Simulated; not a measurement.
**AlCu: one atom moved over a plane**

Theory: DFT r2SCAN, scalar-relativistic, plane waves, PAW. Settings: plane waves to 500 eV, k-mesh 16×16×16 (Γ-centred), Gaussian smearing 0.15 eV. No spin polarisation. Energies are free energies at this smearing, counted from the undisturbed cell; pressure is positive in compression.

The undisturbed cell (as given, not relaxed at this level; it stands at -4.9 GPa, and it needn't be the usual structure):

```yaml
crystal:
  lattice:
    - [2.99751, 0.00000, 0.00000]
    - [0.00000, 2.99751, 0.00000]
    - [0.00000, 0.00000, 2.99751]
  atoms:
    - { symbol: Al, position: [0.00000, 0.00000, 0.00000] }
    - { symbol: Cu, position: [0.50000, 0.50000, 0.50000] }
```

Atom 1 (Al) is moved by p along (0.707, 0.707, 0.000) and q along (0.000, 0.000, 1.000) (Å), all else fixed. Points are written (p, q).

Energy above the undisturbed cell in eV/cell (a dash: not computed):

```csv
p \ q,-0.200,-0.100,0.000,0.100,0.200
-0.200,0.17,0.11,0.08,0.11,0.17
-0.100,0.10,0.04,0.02,0.04,0.10
0.000,0.08,0.02,0.00,0.02,0.08
0.100,0.10,0.04,0.02,0.04,0.10
0.200,0.17,0.11,0.08,0.11,0.17
```

Pressure in GPa:

| p \ q | -0.200 | -0.100 | 0.000 | 0.100 | 0.200 |
| --- | --- | --- | --- | --- | --- |
| -0.200 | -1.1 | -2.6 | -3.0 | -2.6 | -1.1 |
| -0.100 | -2.6 | -4.0 | -4.4 | -4.0 | -2.6 |
| 0.000 | -3.1 | -4.4 | -4.9 | -4.4 | -3.1 |
| 0.100 | -2.6 | -4.0 | -4.4 | -4.0 | -2.6 |
| 0.200 | -1.1 | -2.6 | -3.0 | -2.6 | -1.1 |

Run times: 9 of the runs behind this (r2SCAN single point; inputs of 2 atoms) took 22 s to 1.7 min of wall time each (median 80 s), on one thread of AMD EPYC (Zen 3) or Arm Neoverse V1. Launch command: `dft run input.yaml --threads 1 --pin off --max-ram 2560MiB --backend cpu --events-out ev --progress --plain --runs-dir out`. The hosts were shared, and the program was a development build.
